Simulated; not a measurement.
Runs of the program on SnSeS. It takes space group P3m1 (No. 156, trigonal). The conventional cell has a = 3.760 Å, b = 3.760 Å, c = 6.364 Å, α = 90.00°, β = 90.00°, γ = 120.00°. Sn (site symmetry 3m) has 3 S at 2.61 Å and 3 Se at 2.69 Å as nearest neighbours. Se (site symmetry 3m) is surrounded by 3 Sn at 2.69 Å. S (site symmetry 3m) is surrounded by 3 Sn at 2.61 Å. The cell comes from a database or a generator and needn't be the stable form of this composition.

| task | level | cutoff (eV) | gap on the mesh (eV) | pressure (GPa) | V0 of scaled cells (Å³/atom) | B0 (GPa) | largest force (eV/Å) |
| --- | --- | --- | --- | --- | --- | --- | --- |
| band structure | LDA | 237 | 0.85 | (b) | - | - | 0.08 |
| equation of state | PBEsol | - | - | - | 25.70 | 68 | - |
| equation of state | LDA | - | - | - | 25.10 | (a) | - |
| band structure | PBEsol | 236 | 0.93 | -0.7 | - | - | 0.05 |

Alike in all rows: potentials or basis all-electron LAPW, scalar-relativistic; no spin polarisation; cell as given; k mesh 8 × 8 × 4; smearing fermi-dirac 0.05 eV; basis error allowed 0.002 eV/atom.

Q: Fill in the values left out.

A: (a) 73; (b) -2.3.

Caveats: spin-orbit coupling is left out, which moves the levels of the heavy elements (some runs); the cell was scaled at fixed shape and fractional positions, which overstates the stiffness of a crystal with free parameters, most of all of layers and chains (some runs); this functional lacks dispersion, which binds the layers, so the pressure and a relaxed spacing across them are unreliable (some runs).

A k mesh can miss the band edges, and the runs leave out spin-orbit coupling on Se, Sn.

Not every run made on this cell is shown here.

Wall time of the runs with 3 atoms in the input: LDA band structure, 25 s; PBEsol band structure, 25 s; LDA equation of state, 2 min; PBEsol equation of state, 2.1 min. They ran on 2 threads of Arm Neoverse V1 or Arm Neoverse V2. Each time covers all that its run computed. The hosts were shared with other jobs. The program was a development build.
